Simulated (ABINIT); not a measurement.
Crystal: AlP.

```
P Al
1.0
     0.00000    2.72550    2.72550
     2.72550    0.00000    2.72550
     2.72550    2.72550    0.00000
P Al
1 1
Direct
  0.75000 0.75000 0.75000
  0.00000 0.00000 0.00000
```

Program: ABINIT 10.8.3 (patched build). Alike in all runs: no spin polarisation; cell as given.

**Question.** Order these runs on this cell by their band gap on the k mesh, lowest first.
A. level r2SCAN; potentials or basis JTH PAW PBE v2.0; k mesh 8 × 8 × 8; cutoff (eV) 653; smearing fermi-dirac 0.05 eV; fine-grid cutoff 1251.72 eV
B. level PBE0; potentials or basis SPMS NC PBE v1.0; k mesh 6 × 6 × 6; cutoff (eV) 381; smearing fixed; most SCF steps 60
C. level PBEsol; potentials or basis JTH PAW PBE v2.0; k mesh 8 × 8 × 8; cutoff (eV) 544; smearing fermi-dirac 0.05 eV; fine-grid cutoff 1088.46 eV
D. level TB-mBJ; potentials or basis JTH PAW LDA v2.0; k mesh 8 × 8 × 8; cutoff (eV) 653; smearing fermi-dirac 0.05 eV; fine-grid cutoff 1251.72 eV

**Answer.** C (1.42 eV), A (1.92 eV), D (2.38 eV), B (2.94 eV).

Caveats: the constant c of TB-mBJ comes from the pseudo density here, which moves gaps by up to 0.3 eV between sets of potentials (some runs).

A k mesh can miss the band edges.

Wall-clock times with 2 atoms in the input: PBEsol band structure, 33 s on one thread; r2SCAN band structure, 2.8 min on one thread; TB-mBJ band structure, 3.7 min on one thread; PBE0 single point, 4.5 min on 8 MPI ranks. They ran on Arm Neoverse V2 or Intel Xeon 6975P-C (Granite Rapids). This isn't a like-for-like benchmark. The hosts were shared with other jobs, which can slow a run.
